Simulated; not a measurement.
**Question.** Write an input for a full relaxation of cell and atoms of EuZn2As2 with PBE (scalar-relativistic), a cutoff of 420 eV (density cutoff 4 times that), a Γ-centred 6×6×4 mesh and Gaussian smearing of 0.05 eV, with collinear spin, starting moments 0.00, 0.00, 7.00, 0.00, 0.00 μB on the atoms in order. Stop at forces under 0.03 eV/Å and stress under 0.3 GPa, or after 60 steps. Forces, stress and eigenvalues are wanted, and also Löwdin populations. The structure:
```
CELL_PARAMETERS angstrom
4.2070070711 0.0000000000 0.0000000000
-2.1035035355 3.6433749974 0.0000000000
0.0000000000 0.0000000000 7.0875974526
ATOMIC_POSITIONS crystal
As 0.6666666667 0.3333333333 0.7330531300
As 0.3333333333 0.6666666667 0.2669468700
Eu 0.0000000000 0.0000000000 0.0000000000
Zn 0.6666666667 0.3333333333 0.3675067300
Zn 0.3333333333 0.6666666667 0.6324932700
```

**Answer.** 
```yaml
crystal:
  lattice:
    - [4.2070070711, 0.0, 0.0]
    - [-2.1035035355, 3.6433749974, 0.0]
    - [0.0, 0.0, 7.0875974526]
  atoms:
    - { symbol: As, position: [0.6666666667, 0.3333333333, 0.73305313] }
    - { symbol: As, position: [0.3333333333, 0.6666666667, 0.26694687] }
    - { symbol: Eu, position: [0.0, 0.0, 0.0], spin: 7.0 }
    - { symbol: Zn, position: [0.6666666667, 0.3333333333, 0.36750673] }
    - { symbol: Zn, position: [0.3333333333, 0.6666666667, 0.63249327] }
basis:
  ecutwfc: 420
  ecutrho_ratio: 4
kpoints:
  mp_grid: { grid: [6, 6, 4] }
hamiltonian:
  xc: pbe
scf:
  occupations: { method: gaussian, width: 0.05 }
output:
  forces: true
  stress: true
  eigenvalues: true
  populations: true
magnetization:
  spin_polarized: true
relax:
  f_tol: 0.03
  max_steps: 60
  cell: { stress_tol: 0.3 }
```

Launched as:
```sh
dft run input.yaml --threads 4 --pin off --max-ram 7168MiB --backend cpu --events-out ev --progress --plain --runs-dir out
```

Run as written, it has 71 valence electrons, 2105 plane waves at Γ (in the final cell), 12 symmetry operations and 24 irreducible k-points; it took 33 SCF iterations in all. It ran for 19 s on 4 threads of Arm Neoverse V2 (shared host), peak memory 0.63 GiB.

The chain of runs began from a structure of the Materials Project database, expanded in volume; all values here are this work's own. Such entries can be computed or ordered models and not known phases.
